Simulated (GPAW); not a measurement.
Input of a GPAW 26.7.0 run:

File run.py:

```python
from ase.dft.bandgap import bandgap
from ase.io import read, write
from ase.units import GPa
from gpaw import GPAW, PW

atoms = read('POSCAR')
atoms.set_initial_magnetic_moments([3.0, 0.0])

calc = GPAW(mode=PW(800),
            xc='PBE',
            kpts={'size': (7, 7, 8), 'gamma': True},
            occupations={'name': 'fermi-dirac', 'width': 0.05},
            nbands=29,
            convergence={'density': 1e-05, 'energy': 1e-05},
            maxiter=150,
            txt='gpaw.txt')
atoms.calc = calc
energy = atoms.get_potential_energy()
forces = atoms.get_forces()
stress = atoms.get_stress()
calc.write('gs.gpw')
write('result.traj', atoms)
print(f'Energy: {energy:.6f} eV')
print('Forces (eV/A):')
print(forces.round(4))
print('Stress (GPa):', (stress / GPa).round(3))
print('Moments:', calc.get_magnetic_moments().round(3))
print('Fermi level:', round(calc.get_fermi_level(), 4), 'eV')
print(f'Gap: {bandgap(calc)[0]:.4f} eV, direct: {bandgap(calc, direct=True)[0]:.4f} eV')
```

The input POSCAR:

```
NdSb
1.0
    4.1094780000      0.0000000000      0.0000000000
    0.0000000000      4.1094780000      0.0000000000
    0.0000000000      0.0000000000      3.4508070000
Nd Sb
1 1
Direct
    0.0079720000      0.0053000000     -0.0097730000
    0.4991320000      0.4963140000      0.5000110000
```

Potentials or basis: GPAW PAW data sets (gpaw-data 1.2.1), pw.

Run with:

```bash
$ OMP_NUM_THREADS=1 python run.py
```

Predict the largest force.

0.167 eV/Å.

Estimate the band gap on the k mesh.

none (metal or under the smearing width).

Predict the net moment.

3.73 μB per cell.

What does it give for the pressure?

-0.7 GPa.

Forces in eV/Å, atoms in the order of the input:
```
Nd  -0.112 -0.114  0.049
Sb   0.112  0.114 -0.049
```

Caveat: one-centre terms of the f shell are cut off; the magnetic or orbital state may not be the lowest; spin-orbit coupling is left out, which moves the levels of the heavy elements; without U or exact exchange the f levels are misplaced, which can close gaps and shift moments and volumes. The state reached can hang on the start; a lower one may exist.

The PBE single point behind this (2 atoms in its input) took 20 min (wall time) on one thread of Arm Neoverse V1. The host was shared, so the time is rough.
